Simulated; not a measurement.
Runs of the program on NaTiO2. The structure is trigonal, space group R-3m (No. 166). The conventional cell has a = 3.013 Å, b = 3.013 Å, c = 16.197 Å, α = 90.00°, β = 90.00°, γ = 120.00°. Ti (site symmetry -3m) is surrounded by 6 O at 2.07 Å. Na (site symmetry -3m) has 6 O at 2.35 Å as nearest neighbours. Around O (site symmetry 3m) lie 3 Ti at 2.07 Å and 3 Na at 2.35 Å. The cell comes from a database or a generator and needn't be the stable form of this composition.

```csv
task,level,k mesh,smearing,points for each segment of the path,mesh quality,gap on the mesh (eV),pressure (GPa),largest force (eV/Å)
single point,PBE,10 × 10 × 10,gaussian 0.014 eV,-,not flagged,none,1.8,0.21
single point,HF,5 × 5 × 5,fermi-dirac 0.05 eV,-,coarse,none,-2.5,(a)
single point,PBE,10 × 10 × 10,gaussian 0.027 eV,-,not flagged,none,1.8,0.21
single point,PBE,10 × 10 × 10,gaussian 0.021 eV,-,not flagged,none,1.8,0.21
single point,PBE,10 × 10 × 10,gaussian 0.023 eV,-,not flagged,none,1.8,0.21
single point,PBE,10 × 10 × 10,gaussian 0.026 eV,-,not flagged,none,1.8,0.21
single point,PBE,10 × 10 × 10,gaussian 0.025 eV,-,not flagged,none,1.8,0.21
band structure,HSEsol,5 × 5 × 5,fermi-dirac 0.05 eV,4,coarse,none,-7.8,0.38
```

Alike in all rows: potentials or basis built-in PAW; no spin polarisation; cell as given; cutoff (eV) 420.

Task: Fill in the values left out.

Result: (a) 0.40.

Caveats: some runs use coarse meshes; an odd number of electrons without spin polarisation forces a metal; a magnetic or distorted state may lie lower; semilocal functionals often make such compounds metallic where correlation or magnetic order opens a gap, which also shifts bond lengths (some runs); the PAW data sets come from PBE, with cores solved anew for the run's functional, which leaves a small shift of forces and pressure (some runs); the thresholds are loose for stress (some runs).

A gap of «none» marks a metal or a gap under the smearing width.

Wall times with 4 atoms in the input: PBE single point (6 runs), 3.1 to 4.8 s each on one thread of Intel Xeon at 2.3 GHz; HF single point, 83 s on 2 threads of Intel Xeon at 2.7 GHz; HSEsol band structure, 6.2 min on 2 threads of Intel Xeon at 2.7 GHz. Launch command of the longest: `dft run input.yaml --threads 2 --pin off --max-ram 5632MiB --backend cpu --events-out ev --progress --plain --runs-dir out`. The times give a sense of scale, and aren't a controlled comparison. The hosts were shared, so the times are rough. The program was a development build.
